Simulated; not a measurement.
Computed with an electronic-structure code, not measured. Plane-wave DFT: an element X is put into a periodic supercell of the crystal below and the atoms relax. X is one of the candidates, and is told by the neutral defect's formation energy over the elements (uncorrected), its moments where the run had spin, and its relaxed neighbours, eight at most.

```
cell
1.0
     6.2271   -1.5416    0.0062
     6.2271    1.5416    0.0062
    -1.3980    0.0000    5.7089
Ga O
4 6
Direct
  0.3415 0.3415 0.6858
  0.6585 0.6585 0.3142
  0.9101 0.9101 0.2053
  0.0899 0.0899 0.7947
  0.5040 0.5040 0.7433
  0.4960 0.4960 0.2567
  0.8263 0.8263 0.4357
  0.1737 0.1737 0.5643
  0.1635 0.1635 0.1092
  0.8365 0.8365 0.8908
```

- host atoms in supercell: 40
- functional: PBE
- wave cutoff: 420 eV
- k mesh: 2, 2, 2
- k shift: 0.5, 0.5, 0.5 mesh steps
- gaussian smearing: 0.02 eV
- start displacement: 0 angstrom
- electrons started on: no chosen atoms
- candidate elements: C, Ti, Fe, Sr, In, Ba
- found formation energy: 0.942 eV
- found largest move from host sites: 0.177 angstrom

```
supercell vector  supercell times a (host cell vectors)  supercell times b (host cell vectors)  supercell times c (host cell vectors)
               A                                      0                                     -1                                     -1
               B                                     -2                                      1                                      0
               C                                     -2                                      2                                     -1
```

```json
{"change element": "X", "change kind": "on Ga", "change place a (host cell vectors)": "-2.6585", "change place b (host cell vectors)": "1.3415", "change place c (host cell vectors)": "-1.3142"}
```

| found neighbour element | found neighbour distance (angstrom) |
| --- | --- |
| O | 2.103 |
| O | 2.119 |
| O | 2.12 |
| O | 2.185 |
| O | 2.219 |
| O | 2.222 |

Task: Which element is X?

Result: In.

Caveats: the supercell is small.

Time and hardware: 4 timed runs behind this (inputs of 10 to 40 atoms) took 9.2 to 87 s of wall time each, on 8 threads of Arm Neoverse V1. Among them: PBE single point (40 atoms), 9.2 s; PBE cell relaxation (10 atoms), 39 s; PBE relaxation (40 atoms), 87 s. Launch command: `dft run input.yaml --threads 8 --pin off --max-ram 16384MiB --backend cpu --events-out ev --progress --plain --runs-dir out`. The times give a sense of scale, and aren't a controlled comparison. The machines were shared, so the times are rough. The program was a development build.
